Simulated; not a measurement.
CaMg2Bi2: computed properties

All numbers below come from DFT PBE, scalar-relativistic, plane waves, PAW.

Cutoff 420 eV; k points 9×9×6 on the computed 5-atom cell (Γ-centred); Gaussian smearing, width 0.02 eV; no spin polarisation.

The structure is relaxed at this level of theory with its symmetry kept.

Symmetry: P-3m1, No. 164, trigonal system. The conventional cell has a = 4.790 Å, b = 4.790 Å, c = 7.731 Å, α = 90.00°, β = 90.00°, γ = 120.00°. Ca (site symmetry -3m) is surrounded by 6 Bi at 3.33 Å. Mg (site symmetry 3m) has 4 Bi at 2.95 to 3.00 Å as nearest neighbours. Bi (site symmetry 3m) has 4 Mg at 2.95 to 3.00 Å and 3 Ca at 3.33 Å as nearest neighbours.

```
Volume per atom                                                   : 30.72 Å³
Formation energy from the elements' standard states (uncorrected) : -0.557 eV/atom
Kohn–Sham band gap                                                : 0.44 eV
Löwdin character of the top 1 eV of the valence band              : Bi 6p 91 %, unprojected 8 %
Bader charges (e)                                                 : Ca (1 in the cell) 1.36, Mg (2 in the cell) 1.42, Bi (2 in the cell) -2.10
```

Spin-orbit coupling is left out, which matters for the bands of heavy elements.

Cost: 1 run of about 2 core-minutes, on Arm Neoverse V1 (shared hosts).